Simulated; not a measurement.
## Th2TeN2, space group I4/mmm: a convergence test of the k-point mesh, step by step

With the program, Python API.

The script reads `th2ten2.vasp`:
```text
Th2TeN2
1.0
  -2.04695000    2.04695000    6.50700000
   2.04695000   -2.04695000    6.50700000
   2.04695000    2.04695000   -6.50700000
Th Te N
2 1 2
Direct
   0.34400000    0.34400000    0.00000000
   0.65600000    0.65600000    0.00000000
   0.00000000    0.00000000    0.00000000
   0.25000000    0.75000000    0.50000000
   0.75000000    0.25000000    0.50000000
```

Run as a notebook:

```python
from dataclasses import dataclass

import dft
from ase.io import read
from tabulate import tabulate
```

```python
@dataclass(frozen=True)
class RunConfig:
    cutoff: int = 380
    scf_tol: float = 1e-07
    max_iterations: int = 200


cfg = RunConfig()
```

```python
atoms = read("th2ten2.vasp", format="vasp")
cell = dft.Crystal.from_ase(atoms)

cell.resolved().tree()["lattice"]
```

    ((-2.04695, 2.04695, 6.507), (2.04695, -2.04695, 6.507), (2.04695, 2.04695, -6.507))

```python
model = (
    cell.calculation()
    .functional(dft.Functional.R2SCAN)
    .pseudopotentials("paw")
    .basis(cfg.cutoff)  # plane waves up to this kinetic energy
    .occupations(dft.OccupationsMethod.FIXED)  # no smearing
    .initial_density(normalization="atom")
    .scf(tolerance=cfg.scf_tol, max_iterations=cfg.max_iterations, lower_state_search="standard")
    .forces()
    .stress()  # GPa
)
```

```python
rows = []
for value in [(3, 3, 3), (4, 4, 4), (5, 5, 5), (6, 6, 6), (8, 8, 8), (10, 10, 10)]:
    rep = model.kpoints(mesh=value).run().report
    rows.append((value, rep["free_energy_ev"] / len(rep["lattice"]["sites"]), rep["n_iterations"], sum(rep["stress_gpa"][i][i] for i in range(3)) / 3, max(abs(f) for row in rep["forces_ev_ang"] for f in row), rep["n_kpoints"]))
```

    DeckWarning: basis.ecutwfc = 380 eV is below the records' recommended 500 eV, and the density's cutoff is lower with it unless basis.ecutrho_ratio is high enough to keep the records' density cutoff: compare with a run at a higher cutoff
    DeckWarning: output.stress: scf.convergence.dr2_threshold = 1e-7 eV (the SCF's general default) is looser than the 5e-10 eV advised for a printed stress (1e-10 eV for each atom of the cell: 5). What an SCF threshold leaves in a stress goes as its square root, and in the free energy as the threshold itself, and one [...]

```python
print(tabulate(rows, headers=["mesh", "F/atom (eV)", "iterations", "P (GPa)", "max component (eV/A)", "k-points"], floatfmt=".4f", tablefmt="plain"))
```

    mesh            F/atom (eV)    iterations    P (GPa)    max component (eV/A)    k-points
    (3, 3, 3)        -6852.7106             9    -3.0252                  2.4041           6
    (4, 4, 4)        -6852.7323             9    -3.1594                  2.4215          13
    (5, 5, 5)        -6852.7369             9    -3.2166                  2.4243          18
    (6, 6, 6)        -6852.7378             9    -3.2298                  2.4265          30
    (8, 8, 8)        -6852.7385             9    -3.2370                  2.4267          59
    (10, 10, 10)     -6852.7385             9    -3.2383                  2.4266         102

```python
# differences from the last row
for row in rows[:-1]:
    shift = 1000 * (row[1] - rows[-1][1])
    print(f"{row[0]}: {shift:+.2f} meV/atom" + ("  (within 5 meV)" if abs(shift) < 5 else ""))
```

    (3, 3, 3): +27.93 meV/atom
    (4, 4, 4): +6.21 meV/atom
    (5, 5, 5): +1.65 meV/atom  (within 5 meV)
    (6, 6, 6): +0.68 meV/atom  (within 5 meV)
    (8, 8, 8): +0.06 meV/atom  (within 5 meV)

From 5×5×5 on it stays within 5 meV an atom of the value at 10×10×10; the first row (3×3×3) is off by 27.9 meV and the last but one by 0.06 meV. The pressure moves from -3.03 to -3.24 GPa. The last run costs about 7.3 times the first.

Caveats:
- The cutoff lies under the one recommended for these potentials.
- Under the recommended cutoff a pressure can be off by several GPa, even in sign.
- Pressure is positive in compression.
- Spin-orbit coupling, which matters for elements this heavy, is left out.
- The starting cell is as deposited in a crystallographic database; the results hold for this polymorph, which needn't be the stable one.
- Warnings are shown shortened and without file and line.
- Shifts are counted from the finest mesh, which is itself no proven limit.
- Timing: 110 s on 1 thread of Arm Neoverse V2 (shared host), peak memory 0.77 GiB.
